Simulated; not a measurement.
**How fast does Na move in ZrS2?**

All numbers below come from DFT PBE, scalar-relativistic, plane waves, PAW. Settings: 420 eV cutoff, 2×2×2 k-mesh, shifted by half a step, Gaussian smearing of 0.02 eV, no spin polarisation.

Host crystal, relaxed:

```xyz
3
Lattice="3.6852 0.0000 0.0000 -1.8426 3.1915 0.0000 0.0000 0.0000 6.7579" Properties=species:S:1:pos:R:3 pbc="T T T"
Zr    0.0000    0.0000    0.0000
S     1.8426    1.0638    5.3096
S     0.0000    2.1277    1.4483
```

In a supercell of 24 host sites with charge +1, interstitial Na hops to an equivalent place, moving 3.69 Å. Climbing-image nudged elastic band at fixed cell; the order of the saddle wasn't checked, and the small cell leaves errors of about a tenth of an eV.

| image | path (Å) | E − E(0) (eV) |
| --- | --- | --- |
| 0 | 0.00 | 0.000 |
| 1 | 1.17 | 0.296 |
| 2 | 2.34 | 0.316 |
| 3 | 3.47 | 0.285 |
| 4 | 4.61 | 0.000 |

What are the barriers forward and back, and what attempt frequency does the shape suggest?

Forward 0.32 eV, back 0.32 eV, the ends being level. For a sinusoidal profile E_b sin²(πx/l), with the Na atom alone moving, ν = (1/l)√(E_b/2m) = 2.2×10¹² s⁻¹, within an order of magnitude of the customary 10¹³ s⁻¹; a true prefactor needs the vibrations at the minimum and at the saddle.

With ν = 10¹³ s⁻¹, give the forward jump rate along this one path, the wait 1/k for that jump, the diffusivity D ≈ l²k and the distance √(Dt) covered in an hour at 300, 600 and 1000 K, taking the host as solid throughout.

k = ν exp(−E_b/k_BT):
```json
{"T (K)": "300", "k (1/s)": "5.0×10⁷", "wait (s)": "2.0×10⁻⁸", "D (cm²/s)": "6.7×10⁻⁸", "√(Dt) in 1 h (nm)": "1.6×10⁵"}
{"T (K)": "600", "k (1/s)": "2.2×10¹⁰", "wait (s)": "4.5×10⁻¹¹", "D (cm²/s)": "3.0×10⁻⁵", "√(Dt) in 1 h (nm)": "3.3×10⁶"}
{"T (K)": "1000", "k (1/s)": "2.6×10¹¹", "wait (s)": "3.9×10⁻¹²", "D (cm²/s)": "3.5×10⁻⁴", "√(Dt) in 1 h (nm)": "1.1×10⁷"}
```

D = l²k holds for six equivalent jumps in three dimensions (z l²k/6) and is a scale otherwise. Long-range transport needs a connected net of such jumps, and traps slow it. D is that of an interstitial already there. An error of 0.1 eV in the barrier changes k by a factor of 48 at 300 K and 3.2 at 1000 K.

Cost: 1 run of about 58 core-minutes, on Intel Xeon Platinum 8259CL (Skylake/Cascade Lake) (shared hosts).